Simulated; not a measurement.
A 14-atom cell of Cd2SnO4 (Fd-3m) from a materials database, relaxed with r2SCAN. Space group Fd-3m (No. 227), cubic; conventional cell a = 9.192 Å, 13.87 Å³ an atom. Cd is surrounded by 6 O at 2.31 Å; Sn is surrounded by 4 O at 1.98 Å; O is surrounded by 1 Sn at 1.98 Å and 3 Cd at 2.31 Å.

```xyz
14
Lattice="0.0000 4.5960 4.5960 4.5960 0.0000 4.5960 4.5960 4.5960 0.0000" Properties=species:S:1:pos:R:3 pbc="T T T"
Cd    5.7450    3.4470    3.4470
Cd    3.4470    5.7450    3.4470
Cd    3.4470    3.4470    5.7450
Cd    5.7450    5.7450    5.7450
Sn    0.0000    0.0000    0.0000
Sn    2.2980    2.2980    2.2980
O     8.0503    5.7378    5.7378
O     5.7378    8.0503    5.7378
O     5.7378    5.7378    8.0503
O     8.0503    8.0503    8.0503
O     3.4398    5.7523    5.7523
O     5.7523    3.4398    5.7523
O     5.7523    5.7523    3.4398
O     3.4398    3.4398    3.4398
```

4 runs of the program on this cell differ in the functional (and in the settings that go with it). Levels are in eV from each run's valence top; v1 is the last filled band, c1 the first empty one.

Run A, mean stress -0.5 GPa (compression positive):
```
point     v5     v3     v1    c1    c2    c3
    Γ  -0.02  -0.02   0.00  2.48  5.14  7.44
    X  -1.11  -0.44  -0.08  6.24  6.24  7.59
    U  -0.81  -0.63  -0.04  6.21  6.32  6.91
```

Run B, mean stress +5.4 GPa (compression positive):
```
point     v5     v3     v1    c1    c2    c3
    Γ  -0.02  -0.02   0.00  0.29  2.72  4.96
    X  -1.06  -0.50  -0.08  3.80  3.80  4.98
    U  -0.80  -0.64  -0.07  3.73  3.86  4.45
```

Run C, mean stress 0.0 GPa (compression positive):
```
point     v5     v3     v1    c1    c2    c3
    Γ  -0.03  -0.03   0.00  0.81  3.36  5.61
    X  -1.07  -0.48  -0.08  4.33  4.33  5.63
    U  -0.79  -0.64  -0.07  4.28  4.40  5.03
```

Run D, mean stress -0.4 GPa (compression positive):
```
point     v5     v3     v1    c1    c2    c3
    Γ  -0.02  -0.02   0.00  1.80  4.40  6.69
    X  -1.10  -0.44  -0.08  5.48  5.48  6.82
    U  -0.80  -0.63  -0.04  5.44  5.55  6.15
```

Question: Match the runs to PBE, r2SCAN, HSE06, PBE0.

Answer: A is PBE0, B is PBE, C is r2SCAN, D is HSE06. In order of the gap: PBE 0.29, r2SCAN 0.81, HSE06 1.80, PBE0 2.48 eV. The stress vanishes for r2SCAN, which relaxed the cell.

Spin-unpolarised throughout; all numbers are computed.

Spin-orbit coupling is left out.

The stress of a hybrid is loosely converged in these runs.

The meshes of the hybrids are coarse, so their gaps aren't converged to the digits shown.

Wall-clock times with 14 atoms in the input: r2SCAN single point, 8.2 s; PBE band structure, 8.8 s; PBE relaxation, 13 s; r2SCAN relaxation, 14 s; PBE0 single point, 1.7 min; HSE06 single point, 1.8 min. They ran on one NVIDIA H100 GPU, with 2 threads of AMD EPYC 7R13 (Zen 3). This isn't a like-for-like benchmark. The hosts were shared, and the program was a development build.
